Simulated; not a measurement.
# NiHg: a single-point run

Wanted: a converged single-point run for NiHg, and a check of what comes out. The structure is shown as the input types it.

Method: DFT, r2SCAN, PAW with the program's default frozen-core files, scalar-relativistic.

## 1. Starting point

The structure is tetragonal, space group P4/mmm (No. 123). The conventional cell has a = 2.984 Å, b = 2.984 Å, c = 3.140 Å, α = 90.00°, β = 90.00°, γ = 90.00°. Ni (site symmetry 4/mmm) has 8 Hg at 2.63 Å and 4 Ni at 2.98 Å as nearest neighbours. Hg (site symmetry 4/mmm) has 8 Ni at 2.63 Å and 4 Hg at 2.98 Å as nearest neighbours.

As a file:

```xyz
4
Lattice="2.9840 -2.9840 0.0000 2.9840 2.9840 0.0000 2.9840 0.0000 3.1400" Properties=species:S:1:pos:R:3 pbc="T T T"
Ni    4.4760   -1.4920    1.5700
Ni    4.4760    1.4920    1.5700
Hg    0.0000    0.0000    0.0000
Hg    2.9840    0.0000    0.0000
```

## 2. The calculation

Contents of input.yaml:

```yaml
crystal:
  lattice:
    - [2.9839906166, -2.9839906166, 0.0]
    - [2.9839906166, 2.9839906166, 0.0]
    - [2.9839906166, 0.0, 3.14]
  atoms:
    - { symbol: Ni, position: [0.75, 0.25, 0.5] }
    - { symbol: Ni, position: [0.25, 0.75, 0.5] }
    - { symbol: Hg, position: [0.0, 0.0, 0.0] }
    - { symbol: Hg, position: [0.5, 0.5, 0.0] }
kpoints:
  mp_grid: { grid: [11, 11, 11] }
scf:
  occupations: { method: methfessel_paxton, width: 2.0 }
  lower_state_search: "off"
  max_iter: 50
hamiltonian:
  xc: r2scan
  pseudopotentials: { kind: paw }
output:
  forces: true
  stress: true
  eigenvalues: true
```

On the command line:

```console
dft run input.yaml --threads 2 --pin off --max-ram 6144MiB --backend cpu --events-out ev --progress --plain --runs-dir out
```

Q: Will this input give a usable result? If not, why, and what should change?

The run converged and reported no error. That alone doesn't make the input a sound one.

Look at the input: scf.occupations.method is methfessel_paxton; scf.occupations.width is 2.0. Occupations are smeared over electronvolts, wider than many features of the bands.

Run again and compare: set scf.occupations.method to fermi_dirac and scf.occupations.width to 0.1.

Timing: of two timed runs behind this (inputs of 4 atoms), the shorter took 14 s of wall time and the longer 15 s, on 2 threads of Intel Xeon Platinum 8488C (Sapphire Rapids). The hosts were shared with other jobs. The program was a development build.
